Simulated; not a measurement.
SnS2 (Berndtite-2T):

```xyz
3
Lattice="3.6390 0.0000 0.0000 -1.8195 3.1515 0.0000 0.0000 0.0000 5.8680" Properties=species:S:1:pos:R:3 pbc="T T T"
Sn    0.0000    0.0000    0.0000
S     1.8195    1.0505    4.4010
S     0.0000    2.1010    1.4670
```

- Program: an electronic-structure code
- Task: relaxation of cell and atoms
- Functional: BLYP
- Potentials or basis: built-in PAW
- Cutoff: 420 eV (not typed: the program's choice for these potentials)
- k mesh: 8 × 8 × 5
- Occupations: fermi-dirac, width 0.05 eV
- Spin: no spin polarisation

At the start: volume 22.43 Å³/atom.

Task: Where does the relaxation end?

Result: It ends after 23 steps and the volume is 36.51 Å³/atom (+62.7 %); space group P-3m1 (No. 164, to 0.05 Å).

Step by step:
| step | energy change (eV) | largest force (eV/Å) | volume (Å³) |
| --- | --- | --- | --- |
| 1 | 0.0000 | 0.5187 | 67.30 |
| 2 | -0.2162 | 0.0158 | 76.60 |
| 3 | -0.2353 | 0.0171 | 78.78 |
| 4 | -0.2530 | 0.0219 | 81.70 |
| 5 | -0.2592 | 0.0616 | 85.12 |
| 6 | -0.2598 | 0.0008 | 85.84 |
| 7 | -0.2598 | 0.0002 | 85.97 |
| 8 | -0.2713 | 0.0060 | 85.97 |
| 9 | -0.2763 | 0.0008 | 88.84 |
| 10 | -0.2801 | 0.0332 | 92.35 |
| 11 | -0.2813 | 0.0047 | 93.76 |
| 12 | -0.2823 | 0.0367 | 97.40 |
| 13 | -0.2824 | 0.0011 | 97.84 |
| 14 | -0.2822 | 0.0042 | 98.62 |
| 15 | -0.2823 | 0.0003 | 98.37 |
| 16 | -0.2872 | 0.0029 | 98.37 |
| 17 | -0.2886 | 0.0079 | 101.05 |
| 18 | -0.2897 | 0.0279 | 104.60 |
| 19 | -0.2900 | 0.0306 | 108.12 |
| 20 | -0.2898 | 0.0255 | 109.51 |
| 21 | -0.2897 | 0.0063 | 110.28 |
| 22 | -0.2899 | 0.0006 | 109.52 |
| 23 | -0.2928 | 0.0013 | 109.52 |

Final structure:
```cif
data_structure
_symmetry_space_group_name_H-M 'P 1'
_symmetry_Int_Tables_number 1
_cell_length_a 3.7962
_cell_length_b 3.7962
_cell_length_c 8.7752
_cell_angle_alpha 90.000
_cell_angle_beta 90.000
_cell_angle_gamma 120.000
_cell_volume 109.52
loop_
_atom_site_label
_atom_site_type_symbol
_atom_site_fract_x
_atom_site_fract_y
_atom_site_fract_z
_atom_site_occupancy
Sn1 Sn 0.00000 0.00000 0.00000 1
S1 S 0.66667 0.33333 0.83095 1
S2 S 0.33333 0.66667 0.16905 1
```

Caveat: the volume moved by over 15 %; the plane-wave basis is chosen anew once the cell has moved, so the energies of steps on either side of that aren't comparable; this functional lacks dispersion, which binds the layers, so the pressure and a relaxed spacing across them are unreliable, and here the layers came unbound; the volume moved by +63 % from the deposited cell, more than functionals usually miss; the PAW data sets come from PBE, with cores solved anew for the run's functional, which leaves a small shift of forces and pressure.

Run time: the BLYP cell relaxation behind this (3 atoms in its input) took 88 s of wall time on 2 threads of Intel Xeon at 2.5 GHz (Skylake/Cascade Lake), with a peak memory of 0.44 GiB. The command was `dft run input.yaml --threads 2 --pin off --max-ram 5632MiB --backend cpu --events-out ev --progress --plain --runs-dir out`. The host was shared, so the time is rough. The program was a development build.
